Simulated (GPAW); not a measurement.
Runs of GPAW 26.7.0 on NiH2O2. The structure is trigonal, space group P-3m1 (No. 164). The conventional cell has a = 3.127 Å, b = 3.127 Å, c = 4.606 Å, α = 90.00°, β = 90.00°, γ = 120.00°. Ni (site symmetry -3m) has 6 O at 2.06 Å as nearest neighbours. O (site symmetry 3m) has 1 H at 1.10 Å as nearest neighbours. Around H (site symmetry 3m) lie 1 O at 1.10 Å. 

```tsv
task	level	potentials or basis	k mesh	cutoff (eV)	smearing	maxiter	band path	band points	response ecut	response k mesh	gap on the mesh (eV)	pressure (GPa)	moment (μB)	largest force (eV/Å)
band structure	PBEsol	PAW data sets generated in the run's folder for this functional, pw	7 × 7 × 4	800	fermi-dirac 0.05 eV	150	GMKGALHA,LM,KH	100	-	-	0.76	(a)	2.00	3.47
dielectric tensor	LDA	the program's PAW data sets (release 1.2.1) made for this functional, pw	8 × 8 × 5	600	fermi-dirac 0.001 eV	150	-	-	80 eV	12 × 12 × 7	0.53	-	2.00	-
band structure	LDA	the program's PAW data sets (release 1.2.1) made for this functional, pw	7 × 7 × 4	800	fermi-dirac 0.05 eV	150	GMKGALHA,LM,KH	100	-	-	0.45	-16.6	2.00	3.22
single point	LDA	the program's PAW data sets (release 1.2.1) made for this functional, pw	8 × 8 × 5	600	fermi-dirac 0.05 eV	120	-	-	-	-	0.53	-21.5	2.00	(b)
```

Alike in all rows: spin collinear, ferromagnetic start; cell as given.

**Question.** Fill in the values left out.

**Answer.** (a) -11.1; (b) 3.23.

Caveats: the stock nickel data set gives pressures a few GPa off other programs; a cell with one magnetic atom can't hold antiferromagnetic order, which such compounds often take; forces of over 1 eV/Å show positions far from the minimum, so gaps and moduli don't describe the material at rest (some runs); an odd mesh through Γ misses points on the zone boundary, where band edges often lie (some runs); the gap is small at this level, which inflates the dielectric constant (some runs); the long-wavelength limit can be off by several per cent where d states take part (some runs); the cutoff is short for stress and forces, so pressures can be off by a GPa or more (some runs).

Runs at the PBE level aren't shown here.

Cost: 4 timed runs behind this (inputs of 5 atoms) took 55 s to 10 min of wall time each, on one thread of Arm Neoverse V1 or Arm Neoverse V2. Of these: LDA single point, 55 s; LDA band structure, 3.7 min; PBEsol band structure, 3.7 min. The times give a sense of scale, and aren't a controlled comparison. The hosts were shared with other jobs, which can slow a run.
